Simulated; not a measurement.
Input and command of a plane-wave DFT calculation:

```yaml
crystal:
  lattice:
    - [-2.154, 3.4455, 3.6515]
    - [2.154, -3.4455, 3.6515]
    - [2.154, 3.4455, -3.6515]
  atoms:
    - { symbol: "Y", position: [0.796, 0.546, 0.25] }
    - { symbol: "Y", position: [0.204, 0.454, 0.75] }
    - { symbol: Cu, position: [0.214, 0.162, 0.052] }
    - { symbol: Cu, position: [0.61, 0.162, 0.448] }
    - { symbol: Cu, position: [0.786, 0.838, 0.948] }
    - { symbol: Cu, position: [0.39, 0.838, 0.552] }
basis:
  ecutwfc: 420
kpoints:
  mp_grid: { grid: [10, 10, 10] }
hamiltonian:
  xc: pbe
scf:
  occupations: { method: gaussian, width: 0.1 }
output:
  forces: true
  stress: true
  eigenvalues: true
relax:
  adjacent_minimum: "off"
  f_tol: 0.01
  max_steps: 80
  cell: { stress_tol: 0.05 }
```

```bash
dft run input.yaml --threads 1 --pin off --max-ram 2560MiB --backend cpu --events-out ev --progress --plain --runs-dir out
```

Processor: Arm Neoverse V2, 1 thread, on a host shared with other jobs.

Question: Estimate time, memory and problem size.

Answer: About 5.3 min on 1 thread of Arm Neoverse V2, with other jobs on the host, peak memory 0.94 GiB. It solves 59 bands at 171 k points (the mesh reduced by the symmetry that the task leaves, which can be less than the crystal's) with about 2121 plane waves (on the last cell), in 32 SCF iterations over 5 ionic steps.
